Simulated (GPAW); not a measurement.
The system is MoPt.

```
Pt Mo
1.0
     2.82147    0.00000    0.00000
    -1.41074    2.44347    0.00000
     0.00000    0.00000    4.52709
Pt Mo
1 1
Cartesian
  0.0000 1.6290 2.2635
  1.4107 0.8145 0.0000
```

The cell comes from a database or a generator and needn't be the stable form of this composition.

- Program: GPAW 26.7.0
- Task: relaxation of cell and atoms
- Functional: PBEsol
- Potentials or basis: PAW data sets generated in the run's folder for this functional
- Cutoff: 600 eV
- Basis: pw
- k mesh: 8 × 8 × 4
- Occupations: fermi-dirac, width 0.05 eV
- Spin: no spin polarisation

At the start: pressure -11.0 GPa; volume 15.61 Å³/atom.

How do energy, volume and symmetry change on relaxing?

Over 5 steps the energy falls by 28.3 meV/atom and the volume is 14.95 Å³/atom (-4.2 %); space group P-6m2 (No. 187, to 0.05 Å).

Step by step:
| step | energy change (eV) | largest force (eV/Å) | pressure (GPa) | volume (Å³) |
| --- | --- | --- | --- | --- |
| 1 | 0.0000 | 0.0000 | -10.98 | 31.21 |
| 2 | -0.0388 | 0.0000 | -5.32 | 30.50 |
| 3 | -0.0528 | 0.0000 | 0.82 | 29.83 |
| 4 | -0.0541 | 0.0000 | 0.60 | 29.85 |
| 5 | -0.0566 | 0.0000 | 0.05 | 29.90 |

Final structure:
```cif
data_structure
_symmetry_space_group_name_H-M 'P 1'
_symmetry_Int_Tables_number 1
_cell_length_a 2.7607
_cell_length_b 2.7607
_cell_length_c 4.5295
_cell_angle_alpha 90.000
_cell_angle_beta 90.000
_cell_angle_gamma 120.000
_cell_volume 29.90
loop_
_atom_site_label
_atom_site_type_symbol
_atom_site_fract_x
_atom_site_fract_y
_atom_site_fract_z
_atom_site_occupancy
Pt1 Pt 0.33333 0.66667 0.50000 1
Mo1 Mo 0.66667 0.33333 0.00000 1
```

Caveat: the real-space grid changes only in steps as the cell moves.

Timing: the PBEsol cell relaxation behind this (2 atoms in its input) took 86 s of wall time on one thread of Arm Neoverse V1. The host was shared, so the time is rough.
